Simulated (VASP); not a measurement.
Runs of VASP 6.6.1 on SnPd3. It takes space group Pm-3m (No. 221, cubic). The conventional cell has a = 4.039 Å, b = 4.039 Å, c = 4.039 Å, α = 90.00°, β = 90.00°, γ = 90.00°. Sn (site symmetry m-3m) has 12 Pd at 2.86 Å as nearest neighbours. Around Pd (site symmetry 4/mmm) lie 4 Sn at 2.86 Å and 8 Pd at 2.86 Å. 

```csv
task,cell,k mesh,cutoff (eV),gap on the mesh (eV),pressure (GPa),relaxed volume (Å³/atom)
single point,"Pm-3m, 16.48 Å³/atom",10 × 10 × 10,520,none,0.0,-
relaxation of cell and atoms,relaxed,10 × 10 × 10,600,none,0.0,(a)
single point,"Pm-3m, 16.53 Å³/atom",6 × 6 × 6,520,none,-0.4,-
relaxation of cell and atoms,relaxed,6 × 6 × 6,600,none,-0.1,16.50
```

Alike in all rows: level PBE; potentials or basis VASP PAW PBE potentials, release 64 (Sn_d, Pd); no spin polarisation; smearing gaussian 0.1 eV.

Q: Estimate the missing entries.

A: (a) 16.47.

A k mesh can miss the band edges, and the runs leave out spin-orbit coupling on Pd, Sn.

A gap of «none» marks a metal or a gap under the smearing width.

Wall times with 4 atoms in the input: PBE single point (2 runs), 20 to 67 s each; PBE cell relaxation (2 runs), 50 s to 2.2 min each. They ran on one MPI rank of AMD EPYC 9R14 (Zen 4). The times give a sense of scale, and aren't a controlled comparison. The hosts were shared with other jobs.
